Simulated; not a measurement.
# Optical constants of SnAu

Theory: DFT PBE, scalar-relativistic, plane waves, PAW. Settings: 420 eV plane-wave cutoff, Γ-centred 12×12×8 mesh, Fermi-Dirac smearing of 0.15 eV. No spin polarisation.

Relaxed structure:
```
CELL_PARAMETERS angstrom
4.41424 0.00000 0.00000
-2.20712 3.82285 0.00000
0.00000 0.00000 5.66833
ATOMIC_POSITIONS crystal
Sn 0.33333 0.66667 0.25000
Sn 0.66667 0.33333 0.75000
Au 0.00000 0.00000 0.00000
Au 0.00000 0.00000 0.50000
```

In a metal these results depend on the k mesh and the smearing. Spin–orbit coupling is left out, which matters for heavy elements.

Independent-particle response (no local fields, no excitons) on a 18×18×12 mesh, broadened by 0.1 eV; the Drude term is undamped and its weight carries the smearing above, which sets much of it in a semimetal. The run couldn't bound its error over part or most of this range, so small peaks and near ties are unsure. Light polarised along x. ε₁ lacks the small share of bands above those solved.

**Question.** Tabulate n, κ, the reflectivity and the absorption coefficient against photon energy.

**Answer.**
```
E (eV) n      κ     R  α (10⁵ cm⁻¹)
   0.2  0.35  35.98  1.00          7.29
   0.5  1.17  12.97  0.97          6.57
   0.8  3.11   7.13  0.82          5.78
   1.1  4.38   6.81  0.77          7.60
   1.4  3.18   6.82  0.80          9.68
   1.7  2.28   5.89  0.80         10.14
   2.0  1.90   5.42  0.80         10.98
   2.3  1.45   4.71  0.79         10.98
   2.6  1.07   4.14  0.80         10.90
   2.9  1.05   3.54  0.75         10.39
   3.2  0.97   3.38  0.75         10.97
   3.5  0.79   2.98  0.74         10.57
   3.8  0.75   2.61  0.70         10.07
   4.1  0.88   2.26  0.59          9.38
   4.4  0.87   2.22  0.59          9.90
   4.7  0.94   1.89  0.49          9.00
   5.0  1.26   1.87  0.41          9.47
   5.3  1.15   2.13  0.50         11.45
   5.6  0.95   2.00  0.51         11.34
   5.9  0.90   1.87  0.49         11.21
   6.2  0.88   1.79  0.48         11.23
   6.5  0.85   1.70  0.46         11.18
   6.8  0.82   1.66  0.46         11.43
   7.1  0.78   1.56  0.44         11.25
   7.4  0.76   1.49  0.43         11.17
   7.7  0.76   1.39  0.40         10.84
   8.0  0.79   1.33  0.36         10.78
   8.3  0.80   1.30  0.35         10.98
   8.6  0.81   1.27  0.34         11.10
   8.9  0.81   1.25  0.33         11.31
   9.2  0.82   1.24  0.33         11.60
   9.5  0.80   1.25  0.33         12.00
   9.8  0.73   1.27  0.37         12.65
  10.1  0.67   1.18  0.36         12.09
```

**Question.** Where is the highest local maximum of ε₂ between 0.3 and 10 eV?

**Answer.** At 1.1 eV, where ε₂ = 59.7.

Cost: 1 run of about 7.4 core-minutes, on Intel Xeon 6975P-C (Granite Rapids) (shared hosts).